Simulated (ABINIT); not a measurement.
# SiC (Moissanite 3C) (F-43m) in ABINIT: settings compared

One crystal, SiC (Moissanite 3C), is run at these levels: PBE, PBEsol; tasks: single point.

All numbers are computed with ABINIT 10.8.3 (patched build); they aren't measurements. Logs are shortened: lines on timing, memory, paths and dates and some standing lists are left out, and cuts for length are marked. The log counts tension as positive stress, the text compression.

**Measured values to compare with.**

From “Insight into the structural, elastic and electronic properties of a new orthorhombic 6O-SiC polytype”, 2020, pmc:7200658, for a bulk crystal of SiC: band gap 2.4 eV (indirect).

The runs below are set against these values where they give the same quantity.

### Step 1. The crystal as given

It takes space group F-43m (No. 216, cubic). The conventional cell has a = 4.358 Å, b = 4.358 Å, c = 4.358 Å, α = 90.00°, β = 90.00°, γ = 90.00°. Around Si (site symmetry -43m) lie 4 C at 1.89 Å. C (site symmetry -43m) is surrounded by 4 Si at 1.89 Å.

### Step 2. Single point, PBE (cell relaxed)

run.abi reads:

```
# Pseudopotentials
pp_dirpath "./"
pseudos "Si.upf, C.upf"

# Structure
acell 3*1.0 Angstrom
rprim
     0.0000000000     2.1904753700     2.1904753700
     2.1904753700     0.0000000000     2.1904753700
     2.1904753700     2.1904753700     0.0000000000
ntypat 2
znucl 14 6
natom 2
typat 1 2
xred
     0.0000000000     0.0000000000     0.0000000000
     0.7500000000     0.7500000000     0.7500000000
chkprim 0
chksymtnons 0
tolsym 1.0e-6

# Plane-wave basis
ecut 1115.666836 eV

# k points
kptopt 1
ngkpt 8 8 8
nshiftk 1
shiftk 0.0 0.0 0.0

# Exchange and correlation
ixc 11

# Bands and occupations
nband 8
occopt 3
tsmear 0.00183747

# SCF cycle
nstep 100
tolvrs 1.0e-10

# Output
iomode 3
prtwf 0
prteig 0
prtebands 0
enunit 1
prtden 1
prtvha 1
prtvclmb 1
prtpot 1
prtelf 1
```

Potentials or basis: unnamed-code NC PBE.

Command:

```sh
$ abinit run.abi > log 2>&1
```

run.abo:

```text
[... set-up lines left out ...]
 ETOT  1  -10.173669868984    -1.017E+01 7.899E-02 4.998E+02
 ETOT  2  -10.233646575327    -5.998E-02 1.018E-02 2.183E+02
 ETOT  3  -10.273553419086    -3.991E-02 3.386E-03 2.121E-01
 ETOT  4  -10.273592897611    -3.948E-05 2.960E-03 5.735E-03
 ETOT  5  -10.273593173668    -2.761E-07 4.626E-04 3.108E-04
 ETOT  6  -10.273593195096    -2.143E-08 5.248E-04 1.105E-06
 ETOT  7  -10.273593195173    -7.727E-11 1.121E-04 1.236E-08
 ETOT  8  -10.273593195174    -9.326E-13 1.323E-04 3.906E-10
 ETOT  9  -10.273593195174     2.309E-14 2.862E-05 1.505E-12

 At SCF step    9       vres2   =  1.51E-12 < tolvrs=  1.00E-10 =>converged.

 Compute ELF
--------------------------------------------------------------------------------

 Compute kinetic energy density

 Compute gradient of the electron density
 Electron Localization Function (ELF) [min:0;max:1]
)     Maximum=    9.3069E-01  at reduced coord.    0.8611    0.8889    0.8889
)     Minimum=    1.1036E-06  at reduced coord.    0.0000    0.0000    0.0000
   Integrated=    6.0447E+01

--------------------------------------------------------------------------------
 End of ELF section

 Cartesian components of stress tensor (hartree/bohr^3)
  sigma(1 1)=  1.37316240E-07  sigma(3 2)=  0.00000000E+00
  sigma(2 2)=  1.37316240E-07  sigma(3 1)=  0.00000000E+00
  sigma(3 3)=  1.37316240E-07  sigma(2 1)=  0.00000000E+00

--- !ResultsGS
iteration_state: {dtset: 1, }
comment   : Summary of ground state results
lattice_vectors:
- [  0.0000000,   4.1393985,   4.1393985, ]
- [  4.1393985,   0.0000000,   4.1393985, ]
- [  4.1393985,   4.1393985,   0.0000000, ]
lattice_lengths: [   5.85399,    5.85399,    5.85399, ]
lattice_angles: [ 60.000,  60.000,  60.000, ] # degrees, (23, 13, 12)
lattice_volume:   1.4185404E+02
convergence: {deltae:  2.309E-14, res2:  1.505E-12, residm:  2.862E-05, diffor: null, }
etotal    :  -1.02735932E+01
entropy   :   0.00000000E+00
fermie    :   3.25604213E-01
cartesian_stress_tensor: # hartree/bohr^3
- [  1.37316240E-07,   0.00000000E+00,   0.00000000E+00, ]
- [  0.00000000E+00,   1.37316240E-07,   0.00000000E+00, ]
- [  0.00000000E+00,   0.00000000E+00,   1.37316240E-07, ]
pressure_GPa:  -4.0400E-03
xred      :
- [  0.0000E+00,   0.0000E+00,   0.0000E+00, Si]
- [  7.5000E-01,   7.5000E-01,   7.5000E-01,  C]
cartesian_forces: # hartree/bohr
- [ -4.44672198E-31,  -4.44672198E-31,   1.33401659E-30, ]
- [  4.44672198E-31,   4.44672198E-31,  -1.33401659E-30, ]
force_length_stats: {min:   1.47481084E-30, max:   1.47481084E-30, mean:   1.47481084E-30, }
...

 Integrated electronic density in atomic spheres:
 ------------------------------------------------
 Atom  Sphere_radius  Integrated_density
    1        2.00000          1.92115477
    2        2.00000          4.22061580
================================================================================

 ----iterations are completed or convergence reached----

 Mean square residual over all n,k,spin=   28.014E-08; max=  28.616E-06
 reduced coordinates (array xred) for    2 atoms
       0.000000000000      0.000000000000      0.000000000000
       0.750000000000      0.750000000000      0.750000000000
 rms dE/dt=  5.9963E-30; max dE/dt=  8.4145E-30; dE/dt below (all hartree)
    1       0.000000000000      0.000000000000     -0.000000000000
    2       0.000000000000      0.000000000000     -0.000000000000

 cartesian coordinates (angstrom) at end:
    1      0.00000000000000     0.00000000000000     0.00000000000000
    2      3.28571305500000     3.28571305500000     3.28571305500000

 cartesian forces (hartree/bohr) at end:
    1     -0.00000000000000    -0.00000000000000     0.00000000000000
    2      0.00000000000000     0.00000000000000    -0.00000000000000
 frms,max,avg= 8.5148243E-31 1.3340166E-30   0.000E+00  0.000E+00  0.000E+00 h/b

 cartesian forces (eV/Angstrom) at end:
    1     -0.00000000000000    -0.00000000000000     0.00000000000000
    2      0.00000000000000     0.00000000000000    -0.00000000000000
 frms,max,avg= 4.3784987E-29 6.8597891E-29   0.000E+00  0.000E+00  0.000E+00 e/A
 length scales=  1.889726125908  1.889726125908  1.889726125908 bohr
              =  1.000000000000  1.000000000000  1.000000000000 angstroms
 Fermi (or HOMO) energy (eV) =   8.86014   Average Vxc (eV)= -11.22373
 Eigenvalues (   eV  ) for nkpt=  29  k points:
 kpt#   1, nband=  8, wtk=  0.00195, kpt=  0.0000  0.0000  0.0000 (reduced coord)
  -7.11936    8.17312    8.17312    8.17312   14.19990   15.35661   15.35661   15.35661
 prteigrs : prtvol=0 or 1, do not print more k-points.

--- !EnergyTerms
iteration_state     : {dtset: 1, }
comment             : Components of total free energy in Hartree
kinetic             :  5.88066359597207E+00
hartree             :  1.17570645302462E+00
xc                  : -3.76984136660264E+00
Ewald energy        : -1.04107840765645E+01
psp_core            :  3.32535129917743E-01
local_psp           : -4.23446121524484E+00
non_local_psp       :  7.52588285198489E-01
internal            : -1.02735931942991E+01
'-kT*entropy'       : -8.75198754282874E-10
total_energy        : -1.02735931951743E+01
total_energy_eV     : -2.79558712567969E+02
band_energy         :  6.80159881205859E-01
...

 Cartesian components of stress tensor (hartree/bohr^3)
  sigma(1 1)=  1.37316240E-07  sigma(3 2)=  0.00000000E+00
  sigma(2 2)=  1.37316240E-07  sigma(3 1)=  0.00000000E+00
  sigma(3 3)=  1.37316240E-07  sigma(2 1)=  0.00000000E+00

-Cartesian components of stress tensor (GPa)         [Pressure= -4.0400E-03 GPa]
- sigma(1 1)=  4.03998326E-03  sigma(3 2)=  0.00000000E+00
- sigma(2 2)=  4.03998326E-03  sigma(3 1)=  0.00000000E+00
- sigma(3 3)=  4.03998326E-03  sigma(2 1)=  0.00000000E+00

== END DATASET(S) ==============================================================
================================================================================

 -outvars: echo values of variables after computation  --------
            acell      1.8897261259E+00  1.8897261259E+00  1.8897261259E+00 Bohr
           etotal     -1.0273593195E+01
            fcart     -4.4467219815E-31 -4.4467219815E-31  1.3340165945E-30
                       4.4467219815E-31  4.4467219815E-31 -1.3340165945E-30
            rprim      0.0000000000E+00  2.1904753700E+00  2.1904753700E+00
                       2.1904753700E+00  0.0000000000E+00  2.1904753700E+00
                       2.1904753700E+00  2.1904753700E+00  0.0000000000E+00
           strten      1.3731624008E-07  1.3731624008E-07  1.3731624008E-07
                       0.0000000000E+00  0.0000000000E+00  0.0000000000E+00
           xangst      0.0000000000E+00  0.0000000000E+00  0.0000000000E+00
                       3.2857130550E+00  3.2857130550E+00  3.2857130550E+00
             xred      0.0000000000E+00  0.0000000000E+00  0.0000000000E+00
                       7.5000000000E-01  7.5000000000E-01  7.5000000000E-01
 Calculation completed.
```

Wall time 20 s (1 thread of Intel Xeon at 2.70GHz, shared host); peak memory 0.07 GiB.

Results:

```yaml
Free_energy: -279.5587 eV
Pressure: 0.0 GPa
Band_gap_on_the_k_mesh: 1.36 eV, indirect (least direct gap 4.52 eV)
Valence_electrons_inside_the_program's_atomic_spheres: Si 1.92; C 4.22
```

### Step 3. Single point, PBE

run.abi reads:

```
pp_dirpath "./"
pseudos "Si.upf, C.upf"

acell 3*1.0
rprim
     0.0000000000     4.1177132256     4.1177132256
     4.1177132256     0.0000000000     4.1177132256
     4.1177132256     4.1177132256     0.0000000000
ntypat 2
znucl 14 6
natom 2
typat 1 2
xred
     0.0000000000     0.0000000000     0.0000000000
     0.7500000000     0.7500000000     0.7500000000

ecut 37.0

kptopt 1
ngkpt 8 8 8
nshiftk 1
shiftk 0.0 0.0 0.0

ixc 11

nband 8
occopt 3
tsmear 0.00183747

nstep 100
tolvrs 1.0e-10

iomode 3
prtwf 0
prtden 0
prteig 0
prtebands 0
enunit 1
```

Potentials or basis: PseudoDojo NC SR PBE v0.4.1 standard.

Command:

```sh
$ abinit run.abi > log 2>&1
```

run.abo:

```text
.Version 10.8.3 of ABINIT
 Symmetries : space group F-4 3 m (#216); Bravais cF (face-center cubic)
================================================================================
 Values of the parameters that define the memory need of the present run
     intxc =       0    ionmov =       0      iscf =       7    lmnmax =       6
     lnmax =       6     mgfft =      32  mpssoang =       3    mqgrid =    3001
     natom =       2  nloc_mem =       1    nspden =       1   nspinor =       1
    nsppol =       1      nsym =      24    n1xccc =    2501    ntypat =       2
    occopt =       3   xclevel =       2
       mpw =        1514          nfft =       32768          nkpt =          29
================================================================================
================================================================================

--------------------------------------------------------------------------------
------------- Echo of variables that govern the present computation ------------
--------------------------------------------------------------------------------
 -outvars: echo values of preprocessed input variables --------
            acell      1.0000000000E+00  1.0000000000E+00  1.0000000000E+00 Bohr
              amu      2.80855000E+01  1.20110000E+01
             ecut      3.70000000E+01 Hartree
           enunit           1
              ixc          11
         kptrlatt        8    0    0      0    8    0      0    0    8
          kptrlen      4.65866071E+01
            natom           2
            nband           8
            ngfft          32      32      32
             nkpt          29
            nstep         100
             nsym          24
           ntypat           2
           occopt           3
           prtden           0
        prtebands           0
           prteig           0
            prtwf           0
            rprim      0.0000000000E+00  4.1177132256E+00  4.1177132256E+00
                       4.1177132256E+00  0.0000000000E+00  4.1177132256E+00
                       4.1177132256E+00  4.1177132256E+00  0.0000000000E+00
          spgroup         216
           tolvrs      1.00000000E-10
           tsmear      1.83747000E-03 Hartree
            typat      1  2
           xangst      0.0000000000E+00  0.0000000000E+00  0.0000000000E+00
                       3.2684999978E+00  3.2684999978E+00  3.2684999978E+00
            xcart      0.0000000000E+00  0.0000000000E+00  0.0000000000E+00
                       6.1765698384E+00  6.1765698384E+00  6.1765698384E+00
             xred      0.0000000000E+00  0.0000000000E+00  0.0000000000E+00
                       7.5000000000E-01  7.5000000000E-01  7.5000000000E-01
            znucl       14.00000    6.00000

================================================================================

 chkinp: Checking input parameters for consistency.

================================================================================
== DATASET  1 ==================================================================

--- !DatasetInfo
iteration_state: {dtset: 1, }
dimensions: {natom: 2, nkpt: 29, mband: 8, nsppol: 1, nspinor: 1, nspden: 1, mpw: 1514, }
cutoff_energies: {ecut:  37.0, pawecutdg:  -1.0, }
electrons: {nelect:   8.00000000E+00, charge:   0.00000000E+00, occopt:   3.00000000E+00, tsmear:   1.83747000E-03, }
meta: {optdriver: 0, ionmov: 0, optcell: 0, iscf: 7, paral_kgb: 0, }
...

 Exchange-correlation functional for the present dataset will be:
  GGA: Perdew-Burke-Ernzerhof functional - ixc=11
  J.P.Perdew, K.Burke, M.Ernzerhof, PRL 77, 3865 (1996)

 Real(R)+Recip(G) space primitive vectors, cartesian coordinates (Bohr,Bohr^-1):
 R(1)=  0.0000000  4.1177132  4.1177132  G(1)= -0.1214266  0.1214266  0.1214266
 R(2)=  4.1177132  0.0000000  4.1177132  G(2)=  0.1214266 -0.1214266  0.1214266
 R(3)=  4.1177132  4.1177132  0.0000000  G(3)=  0.1214266  0.1214266 -0.1214266
 Unit cell volume ucvol=  1.3963629E+02 bohr^3
 Angles (23,13,12)=  6.00000000E+01  6.00000000E+01  6.00000000E+01 degrees

 getcut: wavevector=  0.0000  0.0000  0.0000  ngfft=  32  32  32
         ecut(hartree)=     37.000   => boxcut(ratio)=   2.00684

--- Pseudopotential description ------------------------------------------------
- pspini: atom type   1  psp file is ./Si.upf
12 -101130 2 -1 1510                          pspcod,pspxc,lmax,lloc,mmax
     nproj     2     2     2

- pspini: atom type   2  psp file is ./C.upf
12 -101130 1 -1 1248                          pspcod,pspxc,lmax,lloc,mmax
     nproj     2     2     0

   1.09253459E+02                                ecore*ucvol(ha*bohr**3)
--------------------------------------------------------------------------------

================================================================================

--- !BeginCycle
iteration_state: {dtset: 1, }
solver: {iscf: 7, nstep: 100, nline: 4, wfoptalg: 0, }
tolerances: {tolvrs: 1.00E-10, }
...

     iter   Etot(hartree)      deltaE(h)  residm     vres2
 ETOT  1  -10.167970090029    -1.017E+01 1.190E-01 3.596E+02
 ETOT  2  -10.230459898283    -6.249E-02 1.381E-02 1.534E+02
 ETOT  3  -10.269757781912    -3.930E-02 3.325E-03 1.447E-01
 ETOT  4  -10.269787647738    -2.987E-05 1.626E-03 4.211E-03
 ETOT  5  -10.269787940733    -2.930E-07 3.451E-04 1.846E-04
 ETOT  6  -10.269787958165    -1.743E-08 2.588E-04 7.794E-07
 ETOT  7  -10.269787958238    -7.276E-11 1.164E-04 6.586E-09
 ETOT  8  -10.269787958238    -2.771E-13 9.074E-05 1.514E-10
 ETOT  9  -10.269787958238     2.309E-14 3.985E-05 1.067E-12

 At SCF step    9       vres2   =  1.07E-12 < tolvrs=  1.00E-10 =>converged.

 Cartesian components of stress tensor (hartree/bohr^3)
  sigma(1 1)= -1.01659582E-04  sigma(3 2)=  0.00000000E+00
  sigma(2 2)= -1.01659582E-04  sigma(3 1)=  0.00000000E+00
  sigma(3 3)= -1.01659582E-04  sigma(2 1)=  0.00000000E+00

--- !ResultsGS
iteration_state: {dtset: 1, }
comment   : Summary of ground state results
lattice_vectors:
- [  0.0000000,   4.1177132,   4.1177132, ]
- [  4.1177132,   0.0000000,   4.1177132, ]
- [  4.1177132,   4.1177132,   0.0000000, ]
lattice_lengths: [   5.82333,    5.82333,    5.82333, ]
lattice_angles: [ 60.000,  60.000,  60.000, ] # degrees, (23, 13, 12)
lattice_volume:   1.3963629E+02
convergence: {deltae:  2.309E-14, res2:  1.067E-12, residm:  3.985E-05, diffor: null, }
etotal    :  -1.02697880E+01
entropy   :   0.00000000E+00
fermie    :   2.76414306E-01
cartesian_stress_tensor: # hartree/bohr^3
- [ -1.01659582E-04,   0.00000000E+00,   0.00000000E+00, ]
- [  0.00000000E+00,  -1.01659582E-04,   0.00000000E+00, ]
- [  0.00000000E+00,   0.00000000E+00,  -1.01659582E-04, ]
pressure_GPa:   2.9909E+00
xred      :
- [  0.0000E+00,   0.0000E+00,   0.0000E+00, Si]
- [  7.5000E-01,   7.5000E-01,   7.5000E-01,  C]
cartesian_forces: # hartree/bohr
- [  6.38591424E-32,   6.38591424E-32,  -1.91577427E-31, ]
- [ -6.38591424E-32,  -6.38591424E-32,   1.91577427E-31, ]
force_length_stats: {min:   2.11796815E-31, max:   2.11796815E-31, mean:   2.11796815E-31, }
...

 Integrated electronic density in atomic spheres:
 ------------------------------------------------
 Atom  Sphere_radius  Integrated_density
    1        2.00000          1.92719289
    2        2.00000          4.23371389
================================================================================

 ----iterations are completed or convergence reached----

 Mean square residual over all n,k,spin=   27.829E-08; max=  39.851E-06
 reduced coordinates (array xred) for    2 atoms
       0.000000000000      0.000000000000      0.000000000000
       0.750000000000      0.750000000000      0.750000000000
 rms dE/dt=  7.4375E-31; max dE/dt=  1.0518E-30; dE/dt below (all hartree)
    1       0.000000000000      0.000000000000      0.000000000000
    2      -0.000000000000     -0.000000000000      0.000000000000

 cartesian coordinates (angstrom) at end:
    1      0.00000000000000     0.00000000000000     0.00000000000000
    2      3.26849999781472     3.26849999781472     3.26849999781472

 cartesian forces (hartree/bohr) at end:
    1      0.00000000000000     0.00000000000000    -0.00000000000000
    2     -0.00000000000000    -0.00000000000000     0.00000000000000
 frms,max,avg= 1.2228095E-31 1.9157743E-31   0.000E+00  0.000E+00  0.000E+00 h/b

 cartesian forces (eV/Angstrom) at end:
    1      0.00000000000000     0.00000000000000    -0.00000000000000
    2     -0.00000000000000    -0.00000000000000     0.00000000000000
 frms,max,avg= 6.2879392E-30 9.8513074E-30   0.000E+00  0.000E+00  0.000E+00 e/A
 length scales=  1.000000000000  1.000000000000  1.000000000000 bohr
              =  0.529177210544  0.529177210544  0.529177210544 angstroms
 Fermi (or HOMO) energy (eV) =   7.52162   Average Vxc (eV)= -11.29143
 Eigenvalues (   eV  ) for nkpt=  29  k points:
 kpt#   1, nband=  8, wtk=  0.00195, kpt=  0.0000  0.0000  0.0000 (reduced coord)
  -8.57457    6.83505    6.83505    6.83505   13.05840   14.14631   14.14631   14.14631
 prteigrs : prtvol=0 or 1, do not print more k-points.

--- !EnergyTerms
iteration_state     : {dtset: 1, }
comment             : Components of total free energy in Hartree
kinetic             :  5.89032784971994E+00
hartree             :  1.16700128325510E+00
xc                  : -3.77898542994228E+00
Ewald energy        : -1.04656108845111E+01
psp_core            :  7.82414534077247E-01
local_psp           : -4.12559213303199E+00
non_local_psp       :  2.60656823082994E-01
internal            : -1.02697879573501E+01
'-kT*entropy'       : -8.88310396913690E-10
total_energy        : -1.02697879582384E+01
total_energy_eV     : -2.79455166795949E+02
band_energy         :  2.75565558918613E-01
...

 Cartesian components of stress tensor (hartree/bohr^3)
  sigma(1 1)= -1.01659582E-04  sigma(3 2)=  0.00000000E+00
  sigma(2 2)= -1.01659582E-04  sigma(3 1)=  0.00000000E+00
  sigma(3 3)= -1.01659582E-04  sigma(2 1)=  0.00000000E+00

-Cartesian components of stress tensor (GPa)         [Pressure=  2.9909E+00 GPa]
- sigma(1 1)= -2.99092817E+00  sigma(3 2)=  0.00000000E+00
- sigma(2 2)= -2.99092817E+00  sigma(3 1)=  0.00000000E+00
- sigma(3 3)= -2.99092817E+00  sigma(2 1)=  0.00000000E+00

== END DATASET(S) ==============================================================
================================================================================

 -outvars: echo values of variables after computation  --------
            acell      1.0000000000E+00  1.0000000000E+00  1.0000000000E+00 Bohr
           etotal     -1.0269787958E+01
            fcart      6.3859142361E-32  6.3859142361E-32 -1.9157742708E-31
                      -6.3859142361E-32 -6.3859142361E-32  1.9157742708E-31
            rprim      0.0000000000E+00  4.1177132256E+00  4.1177132256E+00
                       4.1177132256E+00  0.0000000000E+00  4.1177132256E+00
                       4.1177132256E+00  4.1177132256E+00  0.0000000000E+00
           strten     -1.0165958219E-04 -1.0165958219E-04 -1.0165958219E-04
                       0.0000000000E+00  0.0000000000E+00  0.0000000000E+00
           xangst      0.0000000000E+00  0.0000000000E+00  0.0000000000E+00
                       3.2684999978E+00  3.2684999978E+00  3.2684999978E+00
             xred      0.0000000000E+00  0.0000000000E+00  0.0000000000E+00
                       7.5000000000E-01  7.5000000000E-01  7.5000000000E-01
 Calculation completed.
```

Run time: 15 s. Hardware: 1 thread of Intel Xeon at 2.70GHz, shared host; peak memory 0.06 GiB.

Results:

| Item | Value |
| --- | --- |
| Free energy | -279.4552 eV |
| Pressure | 3.0 GPa |
| Band gap on the k mesh | 1.36 eV, indirect (least direct gap 4.55 eV) |
| Valence electrons inside the program's atomic spheres | Si 1.93; C 4.23 |

Levels at points of the mesh, in eV from the valence-band top:
| k point | band 1 | band 2 | band 3 | band 4 | band 5 | band 6 | band 7 | band 8 |
| --- | --- | --- | --- | --- | --- | --- | --- | --- |
| (0.00, 0.00, 0.00) | -15.41 | 0.00 | 0.00 | 0.00 | 6.22 | 7.31 | 7.31 | 7.31 |
| (0.50, 0.00, 0.00) | -11.84 | -8.54 | -1.05 | -1.05 | 5.43 | 7.23 | 7.23 | 10.05 |
| (0.50, 0.50, 0.00) | -10.39 | -7.80 | -3.19 | -3.19 | 1.36 | 4.33 | 14.00 | 14.00 |

[end of part 1 of 2]
